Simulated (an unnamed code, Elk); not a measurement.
**Core levels against volume in CdSe**

```yaml
crystal:
  lattice:
    - [0.00000, 3.07027, 3.07027]
    - [3.07027, 0.00000, 3.07027]
    - [3.07027, 3.07027, 0.00000]
  atoms:
    - { symbol: Cd, position: [0.00000, 0.00000, 0.00000] }
    - { symbol: Se, position: [0.25000, 0.25000, 0.25000] }
```

Atom numbers follow the list: Cd1, Se2.

The cell is the one relaxed in the Materials Project (mp-2691), not relaxed further here; entries there can be hypothetical.

Level of theory: DFT, PBE, all-electron APW+lo, Dirac cores, scalar-relativistic bands (Elk 11.2.3 with local patches).

Sampling and basis: a Γ-centred 7×7×7 k mesh, Fermi–Dirac smearing of 0.0136 eV, R·Kmax = 8 on the mean sphere radius, lmax = 10, no spin polarisation; the unnamed code's LAPW agrees with Elk's plain run of this crystal within 0.15 eV in the gap (where the two part, Elk's levels and gaps are left out).

The cell is scaled evenly. Fractional coordinates are held (clamped ions).

Sphere radii are held at Cd 2.40, Se 2.22 bohr; cores are solved by the Dirac equation on point nuclei.

Only quantities that a quadratic follows smoothly over the whole series are listed; rougher ones are left out.

```csv
ln(V/Vcell),Cd 4s below the valence top (eV),Se 3p3/2 below the valence top (eV)
-0.0619,101.711,144.635
-0.0513,101.687,144.612
-0.0408,101.665,144.590
-0.0202,101.623,144.548
-0.0101,101.605,144.529
0.0000,101.587,144.510
0.0198,101.554,144.474
0.0392,101.525,144.441
0.0583,101.500,144.411
```

(1) Fit the series: how does the valence top move against each core level?

(2) One run, at ln(V/Vcell) = 0.0100, is withheld. Predict its row.

## Answers

(1) Least-squares fits y = p0 + p1 x + p2 x² to the rows give Cd 4s below the valence top (eV): p1 = -1.74, p2 = 4.3; Se 3p3/2 below the valence top (eV): p1 = -1.85, p2 = 2.7. Were the core levels fixed on an absolute scale, p1 would be the deformation potential of the valence top; they shift too, and differently on each atom.

(2) The fits give 101.570, 144.491; the run gave 101.570, 144.491.

Wall-clock times with 2 atoms in the input: unnamed code, 41 s, on one thread of Arm Neoverse processors (where recorded). Time covers all that its run computed. Some hosts were shared, so the times are rough. The unnamed code was a development build.
